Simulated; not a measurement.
Something may be wrong with this calculation of Li2Se.

Contents of input.yaml:

```yaml
crystal:
  lattice:
    - [0.0, 3.0025, 3.0025]
    - [3.0025, 0.0, 3.0025]
    - [3.0025, 3.0025, 0.0]
  atoms:
    - { symbol: Se, position: [0.0, 0.0, 0.0] }
    - { symbol: Li, position: [0.75, 0.75, 0.75] }
    - { symbol: Li, position: [0.25, 0.25, 0.25] }
hamiltonian:
  xc: pbe
  pseudopotentials: { kind: paw }
kpoints:
  mp_grid: { grid: [8, 8, 8] }
scf:
  occupations: { method: fermi_dirac, width: 0.05 }
  max_iter: 100
output:
  forces: true
  stress: true
  eigenvalues: true
relax:
  f_tol: 0.01
  max_steps: 40
  cell: { stress_tol: 0.05 }
total_charge: 10
```

Potentials or basis: built-in PAW.

The run is started by

```sh
$ dft run input.yaml --threads 2 --pin off --max-ram 5632MiB --backend cpu --events-out ev --progress --plain --runs-dir out
```

Output:

```text
Warning: RAYON_NUM_THREADS=2 ignored (pool sized by the plan → 2); use --threads N
The last accepted step is kept in <dir> (removed where the run ends without a failure and the disk answers)
Engine: dft, aarch64-unknown-linux-gnu
Pseudopotentials: kind: paw
Pseudopotential: Se, paw, valence charge 16, recommended cutoff 420 eV (normal), Se.paw
Pseudopotential: Li, paw, valence charge 3, recommended cutoff 420 eV (normal), Li.paw
Functional definition: PBE
  parameter kappa = 0.804
  parameter beta = 0.06672455060314922
  exchange = pbe_x(kappa = kappa, mu = beta*pi^2/3)
  correlation = pbe_c(beta = beta)
Crystal: 3 atoms, lattice volume = 54.135 Å³
Basis set: ecut = 420 eV, 1067 PW (Γ), exchange–correlation on 60×60×60 points (8 copies of the dense FFT grid, shifted against one another)
Bands: 10, of which v1, the nominal top of the filled ones, is band 6 counted from 1 (5 counted from 0)
Symmetry: 48 space group operations
Space group: Fm-3m (ITA 225), of the structure as read, at distance tolerance 3.8e-5 Å
k-points: 29 of 512
[... 106 lines left out ...]
  E_xc         = -31.350172
  E_vxc        = -7.428477  (∫ρ·V_xc dr)
  E_paw        = -1981.484554  (= ΣΔE_a)
  E_vpaw       = 113.800348  (= ΣTr[D̂ρ^β])
  E_aug_tail   = -0.000582  (compensation charges beyond the density's cutoff)
  E_ewald      = -1626.940319
  E_smearing   = -0.138628  (= −TS)
  E_closure    = -0.000000  (closes the sum)
  E_deformation_potential = 104.189857  (in the stress; not in F)
  Σ components = -5739.484701   (vs F -5739.484701, Δ=0.00e0)
--- Forces (eV/Å), atoms counted from 1 ---
  atom   1  Se     0.00000000     0.00000000    -0.00000000
  atom   2  Li    -0.00000000    -0.00000000    -0.00000000
  atom   3  Li     0.00000000     0.00000000     0.00000000
  max |Σ_I F_I| component: 7.06e-23 eV/Å
--- Stress (GPa, compression-positive) ---
        0.001541       0.000000       0.000000
        0.000000       0.001541       0.000000
        0.000000       0.000000       0.001541
  P = ⅓ Tr σ = 0.0015 GPa (0.015 kbar)
[... 5 lines left out ...]
--- Relaxed structure (5 steps of the walk, 5 accepted, 2 SCFs on fresh bases) ---
  F+E_penalty+E_count = -5739.48470119 eV   max|allowed force component| = 2.588e-22 eV/Å   (the final SCF, on the basis selected at the relaxed cell)
  cell:  # Å, volume = 63.3362 Å³
    - [1.1241664403595882e-33, 3.163787875034565, 3.163787875034565]
    - [3.163787875034565, 9.95189864572921e-34, 3.163787875034565]
    - [3.163787875034565, 3.163787875034565, 1.6719189482938655e-34]
  atoms:
    - { symbol: Se, position: [6.722892488012501e-34, -5.315283338660744e-34, -6.3620812229645205e-34] }
    - { symbol: Li, position: [0.7500000000000002, 0.7500000000000002, 0.7500000000000002] }
    - { symbol: Li, position: [0.25, 0.25, 0.25] }
```

Problem. What happened, and what is wrong with the input?

Solution. Self-consistency was reached. The input holds a flaw that was put in on purpose: a charge that the system can't hold (total_charge = 10). The program doesn't stop on it, so the numbers can't be trusted though the run ends normally.

The runs don't all hold the same shells in valence.

Time and hardware: of two timed runs behind this (PBE cell relaxation; inputs of 3 atoms), the shorter needed 1.8 s of wall time and the longer 6.6 s, on 2 threads of Arm Neoverse V2. The hosts were shared, so the times are rough. The program was a development build.
